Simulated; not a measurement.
# Is this Ta2Si structure a true minimum?

It was relaxed at this level from a Materials Project cell.

The calculation used DFT PBE, scalar-relativistic, plane waves, PAW. Plane waves to 420 eV, a k mesh through Γ of 10×10×10 on the computed 6-atom cell and Gaussian smearing (0.10 eV); no spin polarisation.

The cell below (6 atoms, space group I4/mcm (No. 140)) is relaxed within its symmetry.

```yaml
crystal:
  lattice:
    - [-3.09632, 3.09632, 2.54127]
    - [3.09632, -3.09632, 2.54127]
    - [3.09632, 3.09632, -2.54127]
  atoms:
    - { symbol: Ta, position: [0.66332, 0.83668, 0.50000] }
    - { symbol: Ta, position: [0.83668, 0.33668, 0.17337] }
    - { symbol: Ta, position: [0.33668, 0.16332, 0.50000] }
    - { symbol: Ta, position: [0.16332, 0.66332, 0.82663] }
    - { symbol: Si, position: [0.25000, 0.25000, 0.00000] }
    - { symbol: Si, position: [0.75000, 0.75000, 0.00000] }
```

For the test a repeat of it with 12 atoms (edges 5.06, 5.06, 8.01 Å) was strained at random (σ = 1.5 % a component), the atoms were moved at random (σ = 0.15 Å), and all was relaxed again on a coarse 4×4×4 mesh (in the run’s order of axes) with 0.20 eV smearing, with no symmetry imposed.

These runs have no spin–orbit coupling, which can matter for Ta.

Problem. Is the structure stable against such a distortion?

Solution. It returns, within 1 meV/atom of the unmoved cell on that mesh and with the same symmetry when read at 0.1 Å. So it is stable against the distortions that fit this cell and that this random move excites. Modes that don't fit the cell aren't tested.

Wall-clock times, where recorded: PBE single point (12 atoms), 34 s; PBE cell relaxation (2 runs, 6 to 12 atoms), 4.1 to 8.5 min each. They ran on one thread of Intel Xeon at 2.5 GHz (Skylake/Cascade Lake). Launch command: `dft run input.yaml --threads 1 --pin off --max-ram 2560MiB --backend cpu --events-out ev --progress --plain --runs-dir out`. The times give a sense of scale, and aren't a controlled comparison. The hosts were shared, and the program was a development build.
